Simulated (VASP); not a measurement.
A run of VASP 6.6.1:

Contents of INCAR:

```
SYSTEM = TaS2
ALGO     = Fast           ! electronic algorithm
DIPOL    = 0.5 0.5 0.500
EDIFF    = 1E-6           ! SCF threshold, eV
ENCUT    = 520            ! plane-wave cutoff, eV
GGA      = PE             ! functional
IDIPOL   = 3            
ISIF     = 2              ! what is computed and relaxed
ISMEAR   = 0              ! smearing method
IVDW     = 12             ! dispersion correction
LASPH    = .True.         ! aspherical terms in the spheres
LCHARG   = .True.         ! write CHGCAR
LDIPOL   = .True.       
LELF     = .True.         ! ELF
LREAL    = .False.        ! projectors in reciprocal space
LVACPOTAV= .True.       
LVHAR    = .True.       
LWAVE    = .False.        ! write WAVECAR
NBANDS   = 18             ! bands
NELM     = 100            ! most SCF steps
PREC     = Accurate       ! precision mode
SIGMA    = 0.1            ! smearing width, eV
```

Contents of KPOINTS:

```
k-points
0
Gamma
  15 15 1
  0 0 0
```

POSCAR

```
TaS2
1.0
    3.3121429019      0.0000000000      0.0000000000
   -1.6560714509      2.8683998940      0.0000000000
    0.0000000000      0.0000000000     32.2662356213
S Ta
2 1
Direct
    0.0000000000      0.0000000000      0.4514209837
    0.0000000000      0.0000000000      0.5485199227
    0.6666666667      0.3333333333      0.4999703084
```

Potentials or basis: VASP PAW PBE potentials, release 64 (S, Ta_pv).

Launch:

```console
$ cat potpaw_PBE.64/S/POTCAR potpaw_PBE.64/Ta_pv/POTCAR > POTCAR
$ mpirun -np 1 vasp_std > vasp.out
```

Hardware: 1 thread of Intel(R) Xeon(R) Platinum 8559C (Emerald Rapids) (shared host).

Q: How long does it take, and how much memory?

A: Run time: 4 min on 1 thread of Intel(R) Xeon(R) Platinum 8559C (Emerald Rapids) (shared host), peak memory 0.54 GiB. Counts: scf iterations 22, k points 27.
